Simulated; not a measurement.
Runs of the program on I. Symmetry: Fmmm, No. 69, orthorhombic system. The conventional cell has a = 4.384 Å, b = 4.731 Å, c = 7.820 Å, α = 90.00°, β = 90.00°, γ = 90.00°. I (site symmetry mmm) has 4 I at 3.23 Å as nearest neighbours.

```csv
task,level,cell,k mesh,cutoff (eV),smearing,phonon path,basis error allowed,mesh quality,gap on the mesh (eV),pressure (GPa),relaxed volume (Å³/atom)
single point,PBE,as given,9 × 9 × 9,161,gaussian 0.016 eV,-,0.001 eV/atom,not flagged,none,0.5,-
single point,PBE,as given,9 × 9 × 9,161,gaussian 0.011 eV,-,0.001 eV/atom,not flagged,none,0.5,-
relaxation of cell and atoms,RPBE,relaxed,9 × 9 × 9,-,fermi-dirac 0.05 eV,-,0.001 eV/atom,not flagged,none,0.0,(a)
single point,PBE,as given,9 × 9 × 9,161,gaussian 0.03 eV,-,0.001 eV/atom,not flagged,none,0.5,-
relaxation of cell and atoms,BLYP,relaxed,9 × 9 × 9,-,fermi-dirac 0.05 eV,-,0.001 eV/atom,not flagged,none,0.0,79.44
single point,PBE,as given,5 × 5 × 5,146,fermi-dirac 0.02 eV,-,0.002 eV/atom,coarse,none,0.4,-
```

Alike in all rows: potentials or basis all-electron LAPW, scalar-relativistic; no spin polarisation.

**Question.** Estimate the missing entries.

**Answer.** (a) 61.57.

Caveats: some runs use coarse meshes; an odd number of electrons without spin polarisation forces a metal; a magnetic or distorted state may lie lower; the volume moved by over 15 % (some runs); the k mesh is thin for a metal, which can move the energy by tens of meV per atom (some runs).

A k mesh can miss the band edges, and the runs leave out spin-orbit coupling on I.

A gap of «none» marks a metal or a gap under the smearing width.

Wall-clock times: PBE single point (4 runs), 6.6 to 11 s each; RPBE cell relaxation, 1.9 min; BLYP cell relaxation, 2.6 min. They ran on one thread of Intel Xeon Platinum 8259CL (Skylake/Cascade Lake). Launch command: `dft run input.yaml --threads 1 --pin off --max-ram 3072MiB --backend cpu --events-out ev --progress --plain --runs-dir out`. This isn't a like-for-like benchmark. The hosts were shared, and the program was a development build.
